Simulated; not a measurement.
**Fe: the effect of functional**

The system is Fe.

```xyz
1
Lattice="-1.4430 1.4430 1.4430 1.4430 -1.4430 1.4430 1.4430 1.4430 -1.4430" Properties=species:S:1:pos:R:3 pbc="T T T"
Fe    0.0000    0.0000    0.0000
```

Alike in all runs:

- Program: an electronic-structure code
- Task: band structure
- Potentials or basis: all-electron LAPW, scalar-relativistic
- Cutoff: 303 eV (chosen from the basis error)
- Basis error allowed: 0.001 eV/atom
- k mesh: 13 × 13 × 13
- Occupations: fermi-dirac, width 0.05 eV
- Spin: collinear spin, ferromagnetic start
- Starting moments: [3.0] μB

```csv
functional,pressure (GPa),moment (μB)
PBEsol,?,?
LDA,-26.1,2.20
r2SCAN,-4.0,2.65
PBE,-9.8,2.24
```

**Question.** What does the run with functional PBEsol give?

**Answer.** Pressure -18.1 GPa; moment 2.25 μB.

Run times: 4 timed runs behind this took 8.6 to 14 s of wall time each, on 2 threads of AMD EPYC 7R13 (Zen 3). The hosts were shared, and the program was a development build.
